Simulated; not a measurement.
## LiVS2

```yaml
crystal:
  lattice:
    - [3.38030, 0.00000, 0.00000]
    - [-1.69015, 2.92743, 0.00000]
    - [0.00000, 0.00000, 6.13810]
  atoms:
    - { symbol: Li, position: [0.00000, 0.00000, 0.50000] }
    - { symbol: V, position: [0.00000, 0.00000, 0.00000] }
    - { symbol: S, position: [0.33333, 0.66667, 0.23500] }
    - { symbol: S, position: [0.66667, 0.33333, 0.76500] }
```

Atom numbers follow the list: Li1, V2, S3, S4.

The cell is COD entry 1528269, as deposited and not checked against the literature; nothing was relaxed.

Other magnetic orders may lie lower; this is the state that the run reached.

Methods: DFT, PBE, all-electron LAPW, scalar-relativistic; DFT, PBE, PAW with the program's default frozen-core files, scalar-relativistic; DFT, PBE, all-electron PAW with datasets made for the crystal, scalar-relativistic.

For LAPW: a Γ-centred 12×12×6 k mesh, Fermi–Dirac smearing of 0.05 eV, basis error target 1 meV/atom, spin-polarised from start moments V2 1.5 μB. PAW takes a cutoff of 420 eV at this cell. The crystal-made all-electron datasets (AE datasets) take a cutoff of 280 eV at this cell. The runs share mesh, smearing and spin set-up. Values come from LAPW unless marked.

```yaml
Bader_charges_from_the_PAW_run: Li1 +0.88, V2 +1.43, S3 -1.15 e
Volume_per_atom: 15.19 Å³
```

(1) Give the computed value. Largest force.

(2) Band gap: what does the calculation give?

(3) Give the computed value. Moments in the spheres.

(4) Predict this quantity. Stress xx, yy, zz (compression positive).

(5) Predict this quantity. Pressure at this cell.

(6) Moment of the cell: what does the calculation give?

(7) Density of states at the Fermi level (0.2 eV bin): what does the calculation give?

(8) Give the computed value. Contact hyperfine fields (crystal-made datasets).

(9) Löwdin charges (with 0.21 e of the cell spilling out of the atomic basis, so their sizes and signs hang on that basis): what does the calculation give?

Results:

(1) 0.212 eV/Å on S3.

(2) none: bands cross the Fermi level, a metal.

(3) Li1 0.01, V2 1.65, S3 0.00 μB.

(4) 3.10, 3.10, -0.80 GPa.

(5) 18.0 kbar.

(6) 1.82 μB.

(7) 4.11 states/eV per cell.

(8) Li1 0.1, V2 -7.2, S3 -0.1 T, core polarisation included, positive along the moment of the spin-up electrons.

(9) Li1 0.65, V2 0.76, S3 -0.60 e.

Time and hardware: 3 timed runs behind this (inputs of 4 atoms) needed 44 to 86 s of wall time each, on one thread (processor not recorded). The program was a development build.
